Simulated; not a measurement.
BaClF: short molecular dynamics at 200 K

Computed with DFT PBE, scalar-relativistic, plane waves, PAW. Cutoff 420 eV, shifted (0.5, 0.5, 0.5 steps) 2×2×2 k-points, Fermi–Dirac smearing of 0.02 eV. The mesh is coarse. Spin–orbit coupling is left out, which matters for the heavy elements here. No spin polarisation.

18 atoms, starting at 1.00 times the perfect crystal's volume (space group P4/nmm, the cell as given, not relaxed at this level); Nosé–Hoover thermostat at 200 K, fixed cell; 27 steps of 8 fs. The run is short and not equilibrated. 

First frame:

```
Ba Cl F
1.0
    -4.41580    4.41580    0.00000
     0.00000    0.00000   -7.24800
    -4.41580   -8.83160    0.00000
Ba Cl F
6 6 6
Direct
  0.00000 0.79555 0.50000
  0.33333 0.79555 0.16667
  0.66667 0.79555 0.83333
  0.50000 0.20445 0.50000
  0.83333 0.20445 0.16667
  0.16667 0.20445 0.83333
  0.00000 0.35090 0.50000
  0.33333 0.35090 0.16667
  0.66667 0.35090 0.83333
  0.50000 0.64910 0.50000
  0.83333 0.64910 0.16667
  0.16667 0.64910 0.83333
  0.33333 0.00000 0.66667
  0.66667 0.00000 0.33333
  0.00000 0.00000 0.00000
  0.16667 0.00000 0.33333
  0.50000 0.00000 0.00000
  0.83333 0.00000 0.66667
```

- Mean temperature over the second half: 138 K
- Mean pressure over the second half (kinetic part included): 1.2 GPa
- Mean potential energy above the perfect crystal (as given, at volume ratio 1; its own run had another smearing, without effect beside its gap): 17 meV/atom
- Drift of the conserved energy over the run: 0.21 meV/atom
- Mean-square drift of Ba from first to last step (mean shift of all atoms removed): 0.01 Å²
- Mean-square drift of Cl from first to last step (mean shift of all atoms removed): 0.02 Å²
- Mean-square drift of F from first to last step (mean shift of all atoms removed): 0.01 Å²

Pair distribution functions g(r), second half of the run, up to half the cell's height:

| r (Å) | Ba-F |
| --- | --- |
| 2.35 | 0.0 |
| 2.45 | 0.7 |
| 2.55 | 6.0 |
| 2.65 | 18.0 |
| 2.75 | 6.3 |
| 2.85 | 1.0 |

Along the run (potential energy from its first value; pressure with the kinetic part):

| t (fs) | T (K) | ΔE_pot (meV/atom) | P (GPa) |
| --- | --- | --- | --- |
| 0.0 | 200 | 0.0 | 0.9 |
| 8.0 | 189 | 1.4 | 0.9 |
| 16.0 | 162 | 4.8 | 0.9 |
| 24.0 | 127 | 9.2 | 0.9 |
| 32.0 | 93 | 13.5 | 0.9 |
| 40.0 | 68 | 16.7 | 0.9 |
| 48.0 | 55 | 18.4 | 0.9 |
| 56.0 | 54 | 18.8 | 0.9 |
| 64.0 | 62 | 18.1 | 0.9 |
| 72.0 | 73 | 17.1 | 1.0 |
| 80.0 | 85 | 16.2 | 1.0 |
| 88.0 | 96 | 15.6 | 1.0 |
| 96.0 | 106 | 15.2 | 1.0 |
| 104.0 | 114 | 14.9 | 1.1 |
| 112.0 | 123 | 14.6 | 1.1 |
| 120.0 | 132 | 14.3 | 1.1 |
| 128.0 | 138 | 14.2 | 1.1 |
| 136.0 | 140 | 14.5 | 1.1 |
| 144.0 | 139 | 15.3 | 1.1 |
| 152.0 | 134 | 16.3 | 1.1 |
| 160.0 | 128 | 17.6 | 1.2 |
| 168.0 | 124 | 18.6 | 1.2 |
| 176.0 | 123 | 19.2 | 1.3 |
| 184.0 | 129 | 19.0 | 1.4 |
| 192.0 | 140 | 18.3 | 1.4 |
| 200.0 | 153 | 17.3 | 1.4 |
| 208.0 | 165 | 16.6 | 1.4 |
| 216.0 | 172 | 16.5 | 1.4 |

Cost: 1 run of about 3.7 core-minutes (earlier runs that led there not counted), on Intel Xeon 6975P-C (Granite Rapids) (shared hosts).